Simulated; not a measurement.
SrNbO3:

```
Nb Sr O
1.0
     4.06969    0.00000    0.00000
     0.00000    4.06969    0.00000
     0.00000    0.00000    4.06969
Nb Sr O
1 1 3
Direct
  0.00000 0.00000 0.00000
  0.50000 0.50000 0.50000
  0.50000 0.00000 0.00000
  0.00000 0.00000 0.50000
  0.00000 0.50000 0.00000
```

The cell comes from a database or a generator and needn't be the stable form of this composition.

| Item | Value |
| --- | --- |
| Program | unnamed code |
| Task | relaxation of cell and atoms |
| Functional | PBEsol |
| Potentials or basis | built-in PAW |
| Cutoff | 420 eV (not typed: the program's choice for these potentials) |
| k mesh | 7 × 7 × 7 |
| Occupations | fermi-dirac, width 0.05 eV |
| Spin | no spin polarisation |

At the start: volume 13.48 Å³/atom.

Where does the relaxation end?

It ends after 7 steps and the volume is 12.97 Å³/atom (-3.8 %); space group Pm-3m (No. 221, to 0.05 Å).

The path:
```
step  energy change (eV)  largest force (eV/Å)  volume (Å³)
   1              0.0000                0.0000        67.40
   2             -0.0609                0.0000        64.18
   3             -0.0631                0.0000        64.94
   4             -0.0632                0.0000        64.90
   5             -0.0557                0.0000        64.90
   6             -0.0560                0.0000        64.83
   7             -0.0558                0.0000        64.83
```

Final structure:
```
Nb Sr O
1.0
     4.01720    0.00000    0.00000
     0.00000    4.01720    0.00000
     0.00000    0.00000    4.01720
Nb Sr O
1 1 3
Direct
  0.00000 0.00000 0.00000
  0.50000 0.50000 0.50000
  0.50000 0.00000 0.00000
  0.00000 0.00000 0.50000
  0.00000 0.50000 0.00000
```

Caveat: the plane-wave basis is chosen anew once the cell has moved, so the energies of steps on either side of that aren't comparable; the pressure holds a Pulay correction of +0.6 GPa for the finite cutoff; an odd number of electrons without spin polarisation forces a metal; a magnetic or distorted state may lie lower; the PAW data sets come from PBE, with cores solved anew for the run's functional, which leaves a small shift of forces and pressure.

Time and hardware: a run of the PBEsol cell relaxation behind this (5 atoms in its input) took 15 s of wall time on one thread of Intel Xeon at 2.3 GHz, with a peak memory of 0.4 GiB. The command was `dft run input.yaml --threads 1 --pin off --max-ram 3584MiB --backend cpu --events-out ev --progress --plain --runs-dir out`. The host was shared, and the program was a development build.
